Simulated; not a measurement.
# CaPb3 under changes of volume

One of the cells (29.250 Å³/atom); the others are scaled copies at fixed shape and fractional positions:

```xyz
4
Lattice="4.8910 0.0000 0.0000 0.0000 4.8910 0.0000 0.0000 0.0000 4.8910" Properties=species:S:1:pos:R:3 pbc="T T T"
Pb    2.4455    2.4455    0.0000
Pb    2.4455    0.0000    2.4455
Pb    0.0000    2.4455    2.4455
Ca    0.0000    0.0000    0.0000
```

* Program: an electronic-structure code
* Functional: PBE
* Potentials or basis: built-in PAW
* Cutoff: 420 eV (not typed: the program's choice for these potentials)
* k mesh: 6 × 6 × 6
* Occupations: fermi-dirac, width 0.05 eV
* Spin: no spin polarisation

```csv
volume (Å³/atom),energy over the lowest point (meV/atom),pressure (GPa)
27.495,?,?
28.080,26.35,3.8
28.665,14.53,2.7
29.250,6.48,1.8
29.835,1.75,0.9
30.420,0.00,0.1
31.006,0.90,-0.6
```

Problem. What does the run at 27.495 Å³/atom give?

Solution. Energy over the lowest point 42.42 meV/atom; pressure 5.0 GPa.

Worked out: A Birch-Murnaghan fit of order 3 (a polynomial in V^(-2/3)) to the other rows has its minimum at 30.50 Å³/atom with B0 = V·E''(V) = 37 GPa and B' = 5.1. It gives 42.38 meV/atom at 27.495 Å³/atom, against the run's 42.42, and -dE/dV = 5.0 GPa, against 5.0.

Energies are extrapolated to zero smearing.

Cost: 7 timed runs behind this (PBE single point; inputs of 4 atoms) took 2.4 to 3.2 s of wall time each (median 2.5 s), on 2 threads of Arm Neoverse V1. Launch command: `dft run input.yaml --threads 2 --pin off --max-ram 5120MiB --backend cpu --events-out ev --progress --plain --runs-dir out`. The hosts were shared with other jobs. The program was a development build.
